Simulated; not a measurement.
Input of a run:

File input.yaml:

```yaml
crystal:
  lattice:
    - [2.842, 0.0, 0.0]
    - [0.0, 2.842, 0.0]
    - [0.0, 0.0, 3.809]
  atoms:
    - { symbol: Rh, position: [0.5, 0.5, 0.5] }
    - { symbol: Nb, position: [0.0, 0.0, 0.0] }
hamiltonian:
  xc: r2scan
  pseudopotentials: { kind: paw }
kpoints:
  mp_grid: { grid: [9, 9, 7] }
scf:
  occupations: { method: fermi_dirac, width: 0.05 }
output:
  forces: true
  stress: true
  eigenvalues: true
relax:
  f_tol: 0.01
  max_steps: 40
  cell: { stress_tol: 0.05 }
```

Potentials or basis: built-in PAW.

Command:

```console
$ dft run input.yaml --threads 2 --pin off --max-ram 5632MiB --backend cpu --events-out ev --progress --plain --runs-dir out
```

Question: Estimate the space group after relaxing (to 0.05 Å).

Answer: P4/mmm (No. 123).

Question: Estimate the relaxed volume.

Answer: 15.60 Å³/atom.

Question: What does it give for the relaxed cell?

Answer: a = 2.842 Å, b = 2.842 Å, c = 3.862 Å, α = 90.00°, β = 90.00°, γ = 90.00°.

Step by step:
```tsv
step	energy change (eV)	largest force (eV/Å)	volume (Å³)
1	0.0000	0.0000	30.77
2	-0.0076	0.0000	31.19
3	-0.0077	0.0000	31.24
4	-0.0078	0.0000	31.20
5	-0.0080	0.0000	31.20
```

Caveat: the plane-wave basis is chosen anew once the cell has moved, so the energies of steps on either side of that aren't comparable; the PAW data sets come from PBE, with cores solved anew for the run's functional, which leaves a small shift of forces and pressure. Zero-point motion and thermal expansion aren't in these numbers.

Run time: the r2SCAN cell relaxation behind this (2 atoms in its input) took 17 s (wall time) on 2 threads of Arm Neoverse V2, with a peak memory of 0.42 GiB. The host was shared, so the time is rough. The program was a development build.
